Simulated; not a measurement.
**CdCO3 (Otavite): further runs on the relaxed cell**

One table from this session's results is given with a row withheld; the runs are named, their logs left out.

Computed with an electronic-structure code (DFT PBE, scalar-relativistic, plane waves, PAW, unless a step's input says otherwise).

### Starting point

It takes space group R-3c (No. 167, trigonal). The conventional cell has a = 4.999 Å, b = 4.999 Å, c = 16.629 Å, α = 90.00°, β = 90.00°, γ = 120.00°. Cd (site symmetry -3) is surrounded by 6 O at 2.33 Å. C (site symmetry 32) is surrounded by 3 O at 1.30 Å. O (site symmetry 2) is surrounded by 1 C at 1.30 Å.

As a file:

```
CELL_PARAMETERS angstrom
2.49949 1.44308 5.54299
-2.49949 1.44308 5.54299
0.00000 -2.88616 5.54299
ATOMIC_POSITIONS crystal
Cd 0.00000 0.00000 0.00000
Cd 0.50000 0.50000 0.50000
C 0.25000 0.25000 0.25000
C 0.75000 0.75000 0.75000
O 0.50918 0.99082 0.25000
O 0.25000 0.50918 0.99082
O 0.99082 0.25000 0.50918
O 0.49082 0.00918 0.75000
O 0.75000 0.49082 0.00918
O 0.00918 0.75000 0.49082
```

It is the result of an earlier relaxation at this level (volume 12.00 Å³/atom; gap on the mesh: 2.64 eV).

Set-up of the first run:

File input.yaml:

```yaml
crystal:
  lattice:
    - [2.4742390863, 1.4285026025, 5.4869970346]
    - [-2.4742390863, 1.4285026025, 5.4869970346]
    - [0.0, -2.857005205, 5.4869970346]
  atoms:
    - { symbol: Cd, position: [0.0, 0.0, 0.0] }
    - { symbol: Cd, position: [0.5, 0.5, 0.5] }
    - { symbol: C, position: [0.25, 0.25, 0.25] }
    - { symbol: C, position: [0.75, 0.75, 0.75] }
    - { symbol: O, position: [0.5091796071, 0.9908203929, 0.25] }
    - { symbol: O, position: [0.25, 0.5091796071, 0.9908203929] }
    - { symbol: O, position: [0.9908203929, 0.25, 0.5091796071] }
    - { symbol: O, position: [0.4908203929, 0.0091796071, 0.75] }
    - { symbol: O, position: [0.75, 0.4908203929, 0.0091796071] }
    - { symbol: O, position: [0.0091796071, 0.75, 0.4908203929] }
basis:
  ecutwfc: 420
kpoints:
  mp_grid: { grid: [6, 6, 6] }
hamiltonian:
  xc: pbe
scf:
  occupations: { method: gaussian, width: 0.02 }
output:
  forces: true
  stress: true
  eigenvalues: true
relax:
  adjacent_minimum: "off"
  f_tol: 0.01
  max_steps: 30
  cell: { stress_tol: 0.1, fix: [volume] }
```

On the command line:

```sh
$ dft run input.yaml --threads 2 --pin off --max-ram 5120MiB --backend cpu --events-out ev --progress --plain --runs-dir out
```

Among the steps run: The cell scaled to 0.97 of its volume; Volume × 1.03; Point at V/V0 = 0.94; The cell scaled to 1.06 of its volume; Volume × 0.91; Volume × 1.10; Volume × 0.88.

One of the session's tables, all rows but one given; the rest of the session is left out.

It belongs to the step «Equation of state». 

| volume (Å³/atom) | energy above the lowest point (meV/atom) | pressure (GPa) | gap on the mesh (eV) |
| --- | --- | --- | --- |
| 10.556 | 57.2 | 14.11 | 3.30 |
| 10.916 | 30.5 | 9.83 | 3.15 |
| 11.276 | 12.8 | 6.06 | 2.99 |
| 11.636 | 3.0 | 2.81 | 2.82 |
| 11.996 | 0.0 | 0.01 | 2.64 |
| 12.356 | ? | ? | ? |
| 12.716 | 10.0 | -4.26 | 2.30 |
| 13.196 | 26.1 | -6.37 | 2.08 |

Estimate the missing values for volume (Å³/atom) = 12.356.

Worked estimate for «energy above the lowest point (meV/atom)». A straight line through the neighbours (11.996, 0.0) and (12.716, 10.0) gives 0.0 + (10.0 − 0.0) × (12.356 − 11.996) / (12.716 − 11.996) = 5.0; a parabola fitted to 4 rows on both sides gives 2.7.

**Answer.** energy above the lowest point (meV/atom): 2.6; pressure (GPa): -2.31; gap on the mesh (eV): 2.47. In «energy above the lowest point (meV/atom)» the line misses by +2.4 and the parabola by +0.1.

Wall-clock times with 10 atoms in the input, where recorded: PBE fixed-volume relaxation (7 runs), 46 to 93 s each; PBE cell relaxation, 92 s. They ran on 2 threads of Intel Xeon at 2.7 GHz. Each time covers all that its run computed. The hosts were shared, and the program was a development build.
